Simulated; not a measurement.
**HfGeS (P4/nmm)**

Level of theory: DFT PBE, scalar-relativistic, plane waves, PAW.

Settings: cutoff 420 eV, Γ-centred mesh 10×10×6 on the computed 6-atom cell, Gaussian smearing of 0.10 eV; no spin polarisation.

The structure is relaxed at this level of theory with its symmetry kept. Whether it is the stable form of this composition wasn't checked.

```xyz
6
Lattice="3.6358 0.0000 0.0000 0.0000 3.6358 0.0000 0.0000 0.0000 7.9932" Properties=species:S:1:pos:R:3 pbc="T T T"
Hf    0.0000    1.8179    2.1966
Hf    1.8179    0.0000    5.7966
Ge    0.0000    0.0000    0.0000
Ge    1.8179    1.8179    0.0000
S     0.0000    1.8179    4.9515
S     1.8179    0.0000    3.0417
```

| Item | Value |
| --- | --- |
| Space group | P4/nmm (No. 129) |
| Volume per atom | 17.61 Å³ |
| Formation energy from the elements' standard states (uncorrected) | -1.048 eV/atom |
| Kohn–Sham band gap | none (metal) |
| Density of states at the Fermi level | 0.31 states/eV per cell |
| Löwdin character within 0.5 eV of the Fermi level | Hf 5d 64 %, Ge 4p 15 %, S 3p 7 %, unprojected 4 % |
| Bulk modulus | 123 GPa |
| Its pressure derivative | 4.4 |
| Bader charges (e) | Hf (2 in the cell) 1.77, Ge (2 in the cell) -0.58, S (2 in the cell) -1.19 |

Spin-orbit coupling is left out, which matters for the bands of heavy elements.

Run times: 12 of the runs behind this (inputs of 2 to 32 atoms) took 1.4 s to 2.6 min of wall time each (median 78 s), on 1 to 10 threads of Intel Xeon Platinum 8259CL (Skylake/Cascade Lake) or Intel Xeon Platinum 8559C (Emerald Rapids), where recorded. Some hosts were shared, and the program was a development build.
